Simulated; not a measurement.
**ZnIr: hydrostatic pressure series**

The calculation used an electronic-structure code, DFT PBE, scalar-relativistic, plane waves, PAW. Settings: 420 eV cutoff, 18×18×10 k-mesh, Gaussian smearing of 0.10 eV, no spin polarisation.

The relaxed crystal:

```xyz
2
Lattice="2.7948 0.0000 0.0000 -1.3974 2.4204 0.0000 0.0000 0.0000 4.2053" Properties=species:S:1:pos:R:3 pbc="T T T"
Zn    1.3974    0.8068    2.1026
Ir    0.0000    0.0000    0.0000
```

Cell and atoms are relaxed at each pressure within the symmetry of the start, at zero temperature, so transitions that lower the symmetry aren't seen. The k-mesh given is that at zero pressure and may differ at others. a, b and c are the lengths of the cell vectors above.

Spin–orbit coupling is left out, which can shift energies with elements as heavy as these.

| P (GPa) | V (Å³/atom) | V/V0 | a (Å) | b (Å) | c (Å) |
| --- | --- | --- | --- | --- | --- |
| -2 | 14.36 | 1.010 | 2.804 | 2.804 | 4.219 |
| 0 | 14.22 | 1.000 | 2.795 | 2.795 | 4.205 |
| 2 | 14.09 | 0.991 | 2.786 | 2.786 | 4.192 |
| 5 | 13.91 | 0.978 | 2.774 | 2.774 | 4.175 |
| 10 | 13.63 | 0.958 | 2.754 | 2.754 | 4.149 |
| 20 | 13.15 | 0.925 | 2.722 | 2.722 | 4.101 |
| 40 | 12.42 | 0.873 | 2.670 | 2.670 | 4.025 |

**Question.** What bulk modulus and pressure derivative fit these points?

**Answer.** A third-order Birch–Murnaghan fit gives B0 = 211 GPa and B0' = 5.0.

Run times: 7 of the runs behind this (inputs of 2 atoms) needed 34 to 67 s of wall time each (median 45 s), on one thread (processor not recorded). For example: PBE cell relaxation, 67 s. The program was a development build.
